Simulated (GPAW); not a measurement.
**KI: relaxation of cell and atoms with PBEsol**

KI:

```
I K
1.0
     0.00000    3.53277    3.53277
     3.53277    0.00000    3.53277
     3.53277    3.53277    0.00000
I K
1 1
Direct
  0.50000 0.50000 0.50000
  0.00000 0.00000 0.00000
```

```
Program             : GPAW 26.7.0
Task                : relaxation of cell and atoms
Functional          : PBEsol
Potentials or basis : PAW data sets generated in the run's folder for this functional
Cutoff              : 600 eV
Basis               : pw
k mesh              : 7 × 7 × 7
Occupations         : fermi-dirac, width 0.05 eV
Spin                : no spin polarisation
Maxiter             : 150
Optimizer           : BFGS
Fmax                : 0.02 eV/Å
Max steps           : 60
Convergence         : density=1e-05 forces=0.0001
```

* Relaxed volume: 42.92 Å³/atom
* Relaxed cell: a = 4.951 Å, b = 4.951 Å, c = 4.951 Å, α = 60.00°, β = 60.00°, γ = 60.00°
* Space group after relaxing (to 0.05 Å): Fm-3m (No. 225)
* Energy gained by relaxing: 1.1 meV/atom
* Ionic steps: 3
* Pressure after relaxing: 0.0 GPa
* Band gap on the k mesh: 3.89 eV, direct

Step by step:
```
step  energy change (eV)  largest force (eV/Å)  pressure (GPa)  volume (Å³)
   1              0.0000                0.0000           -0.30        88.18
   2             -0.0003                0.0000           -0.28        88.03
   3             -0.0022                0.0000            0.01        85.84
```

Final structure:
```
CELL_PARAMETERS angstrom
0.00000 3.50120 3.50120
3.50120 0.00000 3.50120
3.50120 3.50120 0.00000
ATOMIC_POSITIONS crystal
I 0.50000 0.50000 0.50000
K 0.00000 0.00000 0.00000
```

Levels at points of the mesh, in eV from the valence-band top:
```tsv
k point	band 4	band 5	band 6	band 7	band 8	band 9	band 10	band 11	band 12
(0.00, 0.00, 0.00)	-11.84	-10.56	0.00	0.00	0.00	3.89	6.43	6.43	6.43
```

Wall time 59 s on 1 thread of Arm Neoverse V1, with other jobs on the host, peak memory 0.2 GiB.

Caveat: the real-space grid changes only in steps as the cell moves; spin-orbit coupling is left out, which moves the levels of the heavy elements. A hybrid or GW would open this gap; PBEsol tends to underestimate it.
